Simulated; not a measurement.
LaC2:

```
La C
1.0
    -1.96700    1.96700    3.28600
     1.96700   -1.96700    3.28600
     1.96700    1.96700   -3.28600
La C
1 2
Direct
  0.00000 0.00000 0.00000
  0.59700 0.59700 0.00000
  0.40300 0.40300 0.00000
```

Base run:

| Quantity | Value |
| --- | --- |
| Program | unnamed code |
| Functional | LDA |
| Potentials or basis | built-in PAW |
| Cutoff | 420 eV (not typed: the program's choice for these potentials) |
| k mesh | 7 × 7 × 7 |
| Occupations | fermi-dirac, width 0.05 eV |
| Spin | spin-orbit coupling, no magnetisation |

Its results: band gap on the k mesh none (metal or under the smearing width); pressure -3.8 GPa; largest force 0.758 eV/Å.

Q: The run is repeated on the same cell with these changes: functional from LDA to PBEsol. What comes out?

A: Band gap on the k mesh none (metal or under the smearing width); pressure -1.1 GPa; largest force 1.274 eV/Å.

PBEsol binds less tightly than LDA, so the same cell stands under more pressure.

Caveats: the PAW data sets come from PBE, with cores solved anew for the run's functional, which leaves a small shift of forces and pressure; forces of over 1 eV/Å show positions far from the minimum, so gaps and moduli don't describe the material at rest (some runs).

Wall times with 3 atoms in the input: LDA band structure with spin-orbit coupling, 9.9 s; PBEsol band structure with spin-orbit coupling, 10 s. They ran on 2 threads of AMD EPYC 9R45 (Zen 5). Each time covers all that its run computed. The hosts were shared, and the program was a development build.
